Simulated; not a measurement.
Runs of the program on GdSi2Rh2. It takes space group I4/mmm (No. 139, tetragonal). Conventional cell: a = 4.054 Å, b = 4.054 Å, c = 10.013 Å, α = 90.00°, β = 90.00°, γ = 90.00°. Around Gd (site symmetry 4/mmm) lie 8 Si at 3.12 Å and 8 Rh at 3.22 Å. Rh (site symmetry -4m2) has 4 Si at 2.39 Å as nearest neighbours. Around Si (site symmetry 4mm) lie 4 Rh at 2.39 Å and 1 Si at 2.47 Å. The cell is a database's computed one.

| task | level | spin | cell | k mesh | points for each segment of the path | gap on the mesh (eV) | pressure (GPa) | moment (μB) | relaxed volume (Å³/atom) | largest force (eV/Å) |
| --- | --- | --- | --- | --- | --- | --- | --- | --- | --- | --- |
| relaxation of cell and atoms | LDA | collinear, ferromagnetic start | relaxed | 9 × 9 × 9 | - | none | 0.0 | (b) | (c) | 0.01 |
| band structure | LDA | non-collinear, ferromagnetic start, SOC | as given | 7 × 7 × 7 | 14 | none | -6.9 | (a) | - | 0.23 |
| relaxation of cell and atoms | revPBE | collinear, ferromagnetic start | relaxed | 9 × 9 × 9 | - | - | 0.0 | 7.12 | 16.92 | - |
| relaxation of cell and atoms | RPBE | collinear, ferromagnetic start | relaxed | 9 × 9 × 9 | - | - | 0.0 | 7.12 | 17.01 | - |
| band structure | revPBE | collinear, ferromagnetic start | as given | 9 × 9 × 9 | 14 | none | 4.5 | 7.12 | - | 0.22 |
| band structure | PBEsol | collinear, ferromagnetic start | as given | 9 × 9 × 9 | 14 | none | -3.2 | 7.12 | - | 0.05 |

Alike in all rows: potentials or basis built-in PAW; cutoff (eV) 420; smearing fermi-dirac 0.05 eV.

**Question.** Estimate the missing entries.

**Answer.** (a) 7.04; (b) 7.10; (c) 15.78.

Caveats: without U or exact exchange the f levels are misplaced, which can close gaps and shift moments and volumes; the PAW data sets come from PBE, with cores solved anew for the run's functional, which leaves a small shift of forces and pressure; spin-orbit coupling is left out, which moves the levels of the heavy elements (some runs); the plane-wave basis is chosen anew once the cell has moved, so the energies of steps on either side of that aren't comparable (some runs); the thresholds are loose for stress (some runs).

A k mesh can miss the band edges, and rows without SOC leave out spin-orbit coupling on Gd, Rh.

A gap of «none» marks a metal or a gap under the smearing width.

Wall time of the runs with 5 atoms in the input: PBEsol band structure, 21 s; revPBE band structure, 24 s; LDA cell relaxation, 50 s; revPBE cell relaxation, 52 s; RPBE cell relaxation, 60 s; LDA band structure with spin-orbit coupling, 4.3 min. They ran on 2 threads of Intel Xeon 6975P-C (Granite Rapids) or Intel Xeon Platinum 8488C (Sapphire Rapids). Launch command: `dft run input.yaml --threads 2 --pin off --max-ram 5632MiB --backend cpu --events-out ev --progress --plain --runs-dir out`. Each time covers all that its run computed. The hosts were shared with other jobs. The program was a development build.
